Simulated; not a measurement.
Theory: DFT PBE, scalar-relativistic, plane waves, PAW. All cells share a 420 eV cutoff and Γ-centred k meshes spaced at most 0.3 Å⁻¹ (0.19 for metals, 2π included).

All energies are static (0 K, no zero-point motion). The comparison covers the computed candidates alone. The k mesh leaves about 4 meV/atom of noise in metals. Spin–orbit coupling is left out. No run is spin-polarised.

4 distinct structures were compared, and 3 of them are shown here.

Task: Order these relaxed structures of Sb2Ru by energy, lowest first, with the energy over the lowest of them.
A.

Space group Pnnm (No. 58). a = 6.024 Å, b = 6.749 Å, c = 3.226 Å, α = 90.00°, β = 90.00°, γ = 90.00°
```
atom  site  symmetry       x       y       z
  Sb    4g       ..m  0.1823  0.3577  0.0000
  Ru    2a     ..2/m  0.0000  0.0000  0.0000
```

B.

Space group I4/mmm (No. 139). a = 3.192 Å, b = 3.192 Å, c = 12.952 Å, α = 90.00°, β = 90.00°, γ = 90.00°
```csv
atom,site,symmetry,x,y,z
Sb,4e,4mm,0.5000,0.5000,0.1310
Ru,2a,4/mmm,0.0000,0.0000,0.0000
```

C.

Space group R-3m:H (No. 166). a = 3.384 Å, b = 3.384 Å, c = 20.173 Å, α = 90.00°, β = 90.00°, γ = 120.00°
| atom | site | symmetry | x | y | z |
| --- | --- | --- | --- | --- | --- |
| Sb | 6c | 3m | 0.6667 | 0.3333 | 0.0933 |
| Ru | 3a | -3m | 0.0000 | 0.0000 | 0.0000 |

Result: A (0 meV/atom), B (218 meV/atom), C (335 meV/atom).

Cost: 7 of the runs behind this (PBE cell relaxation; inputs of 2 to 6 atoms) took 22 s to 5.7 min of wall time each (median 3.2 min), on 1 to 2 threads of various Arm Neoverse and Intel Xeon processors (where recorded). Launch command of the longest: `dft run input.yaml --threads 1 --pin off --max-ram 2560MiB --backend cpu --events-out ev --progress --plain --runs-dir out`. Some hosts were shared with other jobs. The program was a development build.
